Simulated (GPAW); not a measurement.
TePb: relaxation of cell and atoms with revPBE

Crystal: TePb.

```xyz
2
Lattice="4.0023 0.0000 0.0000 0.0000 4.0023 0.0000 0.0000 0.0000 4.0023" Properties=species:S:1:pos:R:3 pbc="T T T"
Pb    0.0000    0.0000    0.0000
Te    2.0011    2.0011    2.0011
```

Measurements of this composition are mostly on another form, of space group No. 225.

* Program: GPAW 26.7.0
* Task: relaxation of cell and atoms
* Functional: revPBE
* Potentials or basis: the program's PAW data sets (release 1.2.1) made for this functional
* Cutoff: 600 eV
* Basis: pw
* k mesh: 7 × 7 × 7
* Occupations: fermi-dirac, width 0.05 eV
* Spin: no spin polarisation
* Target pressure: 10 GPa
* Maxiter: 150
* Optimizer: LBFGS
* Fmax: 0.01 eV/Å
* Max steps: 40
* Target pressure: 10 GPa
* Convergence: density=1e-05 forces=0.0001

```json
{
 "Relaxed volume": "27.00 Å³/atom",
 "Relaxed cell": "a = 3.780 Å, b = 3.780 Å, c = 3.780 Å, α = 90.00°, β = 90.00°, γ = 90.00°",
 "Space group after relaxing (to 0.05 Å)": "Pm-3m (No. 221)",
 "Energy change on relaxing (the enthalpy is what falls)": "+158.2 meV/atom",
 "Ionic steps": "4",
 "Pressure after relaxing": "10.0 GPa",
 "Band gap on the k mesh": "none (metal or under the smearing width)"
}
```

Step by step:
| step | energy change (eV) | largest force (eV/Å) | pressure (GPa) | volume (Å³) |
| --- | --- | --- | --- | --- |
| 1 | 0.0000 | 0.0000 | 0.85 | 64.11 |
| 2 | 0.0270 | 0.0000 | 2.57 | 61.64 |
| 3 | 0.3427 | 0.0000 | 10.50 | 53.59 |
| 4 | 0.3163 | 0.0000 | 9.98 | 54.00 |

Final structure:
```cif
data_structure
_symmetry_space_group_name_H-M 'P 1'
_symmetry_Int_Tables_number 1
_cell_length_a 3.7798
_cell_length_b 3.7798
_cell_length_c 3.7798
_cell_angle_alpha 90.000
_cell_angle_beta 90.000
_cell_angle_gamma 90.000
_cell_volume 54.00
loop_
_atom_site_label
_atom_site_type_symbol
_atom_site_fract_x
_atom_site_fract_y
_atom_site_fract_z
_atom_site_occupancy
Pb1 Pb 0.00000 0.00000 0.00000 1
Te1 Te 0.50000 0.50000 0.50000 1
```

Levels at points of the mesh, in eV from the Fermi level:
```tsv
k point	band 8	band 9	band 10	band 11	band 12	band 13
(0.00, 0.00, 0.00)	-1.92	-1.92	-1.92	3.85	3.85	6.58
```

Wall time 94 s on 1 thread of Arm Neoverse N1, with other jobs on the host, peak memory 0.21 GiB.

Caveat: the real-space grid changes only in steps as the cell moves; the volume moved by over 15 % at a fixed basis, so the end points are rough. Spin-orbit coupling is left out, which matters for the levels of Pb, Te.
